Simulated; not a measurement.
CaCrO4: ¹⁷O NMR of the central transition

Cell: a structure deposited in the COD, ions relaxed with PBE at fixed cell.

Space group I4_1/amd:1 (No. 141); a = 7.2500, c = 6.3400 Å.

```csv
site,Wyckoff,site symmetry,x,y,z
Ca,4a,-4m2,0.0000,0.0000,0.0000
Cr,4b,-4m2,0.0000,0.0000,0.5000
O,16h,.m.,0.0000,0.1806,0.3410
```

One atom of each set is listed; the run and its k-mesh use a cell of 12 atoms with edges of 6.03, 6.03, 6.03 Å.

Method: Kohn–Sham DFT, PBE, plane waves and PAW, scalar-relativistic, 420 eV cutoff, Γ-centred 4×4×4 k-points, Fermi–Dirac smearing 0.02 eV.

¹⁷O has I = 5/2 and Q = -25.58 mb (Pyykkö 2018); at 11.7 T its Larmor frequency is ν₀ = 67.6 MHz. Only the quadrupole interaction is simulated: positions count from each site's isotropic chemical shift, and J coupling is left out, as are shift anisotropy and dipolar coupling, which fast spinning averages.

Question: Simulate the second-order pattern (fast magic-angle spinning, Gaussian broadening 0.03 kHz) of site O (1 Cr at 1.65 Å; also 2 Ca at 2.39–2.53 Å).

Answer: The calculation gives C_Q = -2.04 MHz and η = 0.22, so ν_Q = 0.305 MHz and the centre of gravity lies at -5.54 ppm (-0.374 kHz).

```
offset (kHz)  height
     -0.9724       0
     -0.9481       0
     -0.9238       4
     -0.8996       7
     -0.8753       7
     -0.8510       7
     -0.8268       7
     -0.8025       8
     -0.7782       8
     -0.7540       8
     -0.7297       8
     -0.7055       8
     -0.6812       9
     -0.6569      12
     -0.6327      30
     -0.6084      45
     -0.5841      53
     -0.5599      71
     -0.5356      89
     -0.5114      74
     -0.4871      62
     -0.4628      57
     -0.4386      54
     -0.4143      53
     -0.3900      52
     -0.3658      52
     -0.3415      53
     -0.3173      54
     -0.2930      57
     -0.2687      61
     -0.2445      68
     -0.2202      82
     -0.1959     100
     -0.1717      85
     -0.1474      69
     -0.1232      61
     -0.0989      50
     -0.0746      18
     -0.0504       1
     -0.0261       0
```

At O V_zz points along its bond to Cr (within 7°).

The database entry as given showed forces above 3 eV/Å or a pressure above 30 GPa, though relaxing it moves no atom far.

Cost: the run behind this (12 atoms in its input) needed 34 s of wall time on one thread of Arm Neoverse V2. Command: `dft run input.yaml --threads 1 --pin off --max-ram 2560MiB --backend cpu --events-out ev --progress --plain --runs-dir out`. The host was shared with other jobs. The program was a development build.
